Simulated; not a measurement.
**A film clamped to a substrate in MgO**

Method: DFT PBEsol, scalar-relativistic, plane waves, PAW. Settings: plane waves to 420 eV, k-mesh 10×10×10 (Γ-centred), Gaussian smearing 0.05 eV. No spin polarisation. Energies are free energies at this smearing, counted from the undisturbed cell; pressure is positive in compression.

Zero of the scan (relaxed at this level):

```
CELL_PARAMETERS angstrom
0.00000 2.10711 2.10711
2.10711 0.00000 2.10711
2.10711 2.10711 0.00000
ATOMIC_POSITIONS crystal
Mg 0.00000 0.00000 0.00000
O 0.50000 0.50000 0.50000
```

The cell (2 atoms, V0 = 18.71 Å³) is strained by p along both x and y and by q along z, fractional coordinates fixed. τp = (1/V0) ∂E/∂p = (σxx + σyy)(1 + p)(1 + q) and τq = (1/V0) ∂E/∂q = σzz(1 + p)², with tension positive.

```csv
p,q,ΔE (meV/atom),τp (GPa),τq (GPa)
0.000,0.000,0.00,0.02,0.01
-0.025,0.000,15.29,-21.95,-4.49
0.025,0.000,12.79,16.70,4.48
0.000,-0.025,5.95,-4.58,-8.55
0.000,0.025,4.81,4.39,6.27
```

Question: Get the second derivatives of the energy density.

Answer: Central differences give A = ∂τp/∂p = 773 GPa (C11 + C22 + 2 C12), C = ∂τq/∂q = 297 GPa (C33) and the cross term B = ∂τq/∂p = 179 GPa (C13 + C23); ∂τp/∂q = 179 GPa must equal B, and any difference shows higher-order terms. The ions are clamped. In a cubic crystal C11 = C = 297, C12 = B/2 = 90 GPa and A should be 2(C11 + C12) = 772 GPa; the bulk modulus is (C11 + 2 C12)/3 = 159 GPa.

Question: A film of this crystal grows with z along the normal on a substrate that imposes p. How does its thickness respond, and what does the misfit cost?

Answer: Count p and q from the stress-free cell. A free surface needs τq = 0, so q = −(B/C) p = -0.60 p. The energy density left is (A − B²/C) p²/2 = M p², with the biaxial modulus M = 332 GPa; a misfit of 1 % costs 1.94 meV/atom, against 2.26 meV/atom if the thickness were held.

At p = 0.050 the energies along q are 46.0 (q = -0.050), 39.4 (q = -0.025), 46.8 (q = 0.000), 64.2 (q = 0.025), 88.9 (q = 0.050) meV/atom.

Question: Does the linear rule hold at this misfit?

Answer: A parabola through the lowest point and its neighbours has its minimum at q = -0.026, 39.4 meV/atom. With the stress left in the starting cell, τp0 and τq0, linear elasticity gives q = −(τq0 + Bp)/C = -0.030 and E = V0(τp0 p + τq0 q + Ap²/2 + Bpq + Cq²/2)/N = 48.6 meV/atom. The energies differ by more than a tenth, so the quadratic law fails here: the gap holds the anharmonic part, with some error from the wide steps. Cubic terms also shift the vertex of so wide a parabola.

Cost: 25 runs of about 1.5 core-minutes in all, on Intel Xeon Processor @ 2.50GHz (Skylake/Cascade Lake) (shared hosts).

The strained MgO film thins under in-plane tension, but by too little to conserve volume, and this relaxation recovers only a modest part of the misfit energy. The cause lies in the rocksalt bonding. The Mg–O contacts run along the cube axes, so axial strain acts directly on the steep short-range repulsion between the ions and C11 is large, whereas C12 draws mainly on the softer Coulomb and second-neighbour terms.

The same repulsion explains the anharmonicity. It stiffens the crystal in compression and fades in tension, so for both strain types compression costs more than equal extension, and at p = 0.050 the film lies below the harmonic energy. A compressive misfit of that size would probably cost more than the quadratic law predicts.

Clamping the ions does not affect these constants, since every ion in rocksalt sits at an inversion centre that homogeneous strain preserves. Whether a real film would stay coherent or relax through misfit dislocations can't be judged from these energies alone.
